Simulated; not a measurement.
Structure: a 3-atom cell of PbI2 started from a crystallographic database, at its r2SCAN+rVV10 minimum. It is trigonal, R-3m (No. 166); a = 4.564 Å, c = 21.236 Å in the conventional setting, 42.56 Å³ an atom. Pb has 6 I at 3.24 Å; I has 3 Pb at 3.24 Å.

```cif
data_structure
_symmetry_space_group_name_H-M 'R-3m:H'
_symmetry_Int_Tables_number 166
_cell_length_a 4.5639
_cell_length_b 4.5639
_cell_length_c 21.2357
_cell_angle_alpha 90.000
_cell_angle_beta 90.000
_cell_angle_gamma 120.000
_cell_volume 383.06
loop_
_atom_site_label
_atom_site_type_symbol
_atom_site_symmetry_multiplicity
_atom_site_Wyckoff_symbol
_atom_site_fract_x
_atom_site_fract_y
_atom_site_fract_z
_atom_site_occupancy
Pb1 Pb 3 a 0.00000 0.00000 0.00000 1
I1 I 6 c 0.00000 0.00000 0.24493 1
```

The questions ask for values computed with an electronic-structure code on this geometry. The values are computed, non-magnetic, and not measurements.

Task: Is there a gap with r2SCAN, and of what kind?

Result: r2SCAN gives a direct gap of 2.64 eV at T.

Task: What does PBE+SOC give for the gap (6×6×6 mesh)?

Result: The PBE+SOC gap is direct at T: 1.45 eV. Spin-orbit coupling itself accounts for -0.79 eV. The gap differs by -1.19 eV from r2SCAN's.

Task: Estimate the gap with HSE06 on 4×4×4.

Result: With HSE06 the gap is 2.95 eV and direct, at T. The gap differs by +0.31 eV from r2SCAN's.

Task: What does PBE0 give for the gap (4×4×4 mesh)?

Result: The PBE0 gap is direct at T: 3.59 eV. The gap differs by +0.95 eV from r2SCAN's.

Task: Order these levels by the gap that they give, smallest first.
A. LDA
B. HSE06
C. r2SCAN
D. PBE0
E. PBE

Result: A (2.06 eV), E (2.24 eV), C (2.64 eV), B (2.95 eV), D (3.59 eV).

Task: What does G0W0@PBE with 381 empty bands, a screening cutoff of 120 eV and a 4×4×4 mesh give?

Result: 3.19 eV (the shift on the mesh added to PBE's least gap). Over the mesh points the PBE gap of 2.24 eV becomes a quasiparticle gap of 3.19 eV (direct at T), a change of +0.95 eV. Renormalisation factors Z lie between 0.74 and 0.80. G0W0 values are finite-basis, finite-mesh values.

Task: How do the levels compare, in gap and in cost?

Result: Set against the finite-basis gap of 3.19 eV from G0W0@PBE (381 empty bands, 120 eV, 4×4×4), the closest functional is HSE06, which differs by -0.24 eV, at about 17 times r2SCAN's cost; G0W0 itself took about 40 times r2SCAN's cost. The others: PBE0 +0.40, r2SCAN -0.55, PBE -0.95, LDA -1.13 eV. The yardstick's own error is a tenth of an eV or more. r2SCAN covers 57 % of the step from PBE to HSE06, while HSE06 needs about 17 times r2SCAN's cost (on a coarser mesh). Spin-orbit coupling changes the least gap by -0.79 eV, while at Γ the distance between the top filled and the lowest empty level goes from 3.26 to 2.23 eV: it reshapes the band edges, and can invert them, so it can't be left out. Among these functionals the gap stays direct.

Only the levels marked +SOC include spin-orbit coupling.

Cost: 9 timed runs behind this (inputs of 3 atoms) took 2.1 s to 3.9 min of wall time each (median 14 s), on 2 threads (processor not recorded). For example: LDA single point, 2.1 s; PBE band structure, 3.5 s; r2SCAN single point, 5.5 s; r2SCAN+rVV10 relaxation, 31 s; HSE06 single point, 94 s; PBE0 single point, 1.7 min. Launch command: `dft run input.yaml --threads 2 --pin off --max-ram 2211MiB --backend cpu --events-out ev --progress --plain --runs-dir out`. The times give a sense of scale, and aren't a controlled comparison. The program was a development build.
